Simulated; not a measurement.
Crystal: LaP.

```
La P
1.0
     0.00000    3.01250    3.01250
     3.01250    0.00000    3.01250
     3.01250    3.01250    0.00000
La P
1 1
Direct
  0.00000 0.00000 0.00000
  0.50000 0.50000 0.50000
```

Base run:

```yaml
Program: an electronic-structure code
Functional: PBE0
Potentials_or_basis: all-electron PAW datasets made for the crystal
Cutoff: 290 eV (chosen from the basis error)
k_mesh: 6 × 6 × 6
Occupations: fermi-dirac, width 0.05 eV
Spin: no spin polarisation
```

Its results: band gap on the k mesh 0.66 eV, indirect (least direct gap 1.03 eV); pressure 1.1 GPa.

Task: The run is repeated on the same cell with these changes: functional from PBE0 to HSE06. What comes out?

Result: Band gap on the k mesh 0.08 eV, indirect (least direct gap 0.44 eV); pressure 1.0 GPa.

Caveats: the program warned that the printed levels may be off, so bands, gaps and densities of states are rough; spin-orbit coupling is left out, which moves the levels of the heavy elements.

A k mesh can miss the band edges.

Wall times with 2 atoms in the input: PBE0 single point, 1.8 min; HSE06 single point, 2 min. They ran on 2 threads of Arm Neoverse V1. The times give a sense of scale, and aren't a controlled comparison. The hosts were shared, so the times are rough. The program was a development build.
